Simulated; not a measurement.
Crystal: NiTe2 (Melonite).

```xyz
3
Lattice="3.8610 0.0000 0.0000 -1.9305 3.3437 0.0000 0.0000 0.0000 5.2970" Properties=species:S:1:pos:R:3 pbc="T T T"
Te    1.9305    1.1146    3.9727
Te    0.0000    2.2291    1.3242
Ni    0.0000    0.0000    0.0000
```

```yaml
Program: an electronic-structure code
Task: relaxation of cell and atoms
Functional: PBEsol
Potentials_or_basis: all-electron LAPW, scalar-relativistic
Basis_error_allowed: 0.002 eV/atom
k_mesh: 8 × 8 × 5
Occupations: fermi-dirac, width 0.05 eV
Spin: collinear spin, ferromagnetic start
Starting_moments: "[0.0, 0.0, 1.0] μB"
```

At the start: volume 22.79 Å³/atom.

Q: Where does the relaxation end?

A: Over 6 steps the energy falls by 10.3 meV/atom and the volume is 21.77 Å³/atom (-4.5 %); space group P-3m1 (No. 164, to 0.05 Å); moment 0.00 μB per cell.

The path:
```csv
step,energy change (eV),largest force (eV/Å),volume (Å³)
1,0.0000,0.2232,68.38
2,-0.0014,0.1549,62.59
3,-0.0294,0.0462,65.81
4,-0.0305,0.0093,65.45
5,-0.0308,0.0026,65.31
6,-0.0308,0.0026,65.31
```

Final structure:
```yaml
crystal:
  lattice:
    - [3.83570, 0.00000, 0.00000]
    - [-1.91785, 3.32181, 0.00000]
    - [0.00000, 0.00000, 5.12550]
  atoms:
    - { symbol: Te, position: [0.66667, 0.33333, 0.74742] }
    - { symbol: Te, position: [0.33333, 0.66667, 0.25258] }
    - { symbol: Ni, position: [0.00000, 0.00000, 0.00000] }
```

Caveat: the starting moments weren't kept.

Run time: the PBEsol cell relaxation behind this (3 atoms in its input) took 30 s of wall time on 4 threads of AMD EPYC 9R45 (Zen 5), with a peak memory of 0.72 GiB. Launch command: `dft run input.yaml --threads 4 --pin off --max-ram 12288MiB --backend cpu --events-out ev --progress --plain --runs-dir out`. The host was shared, and the program was a development build.
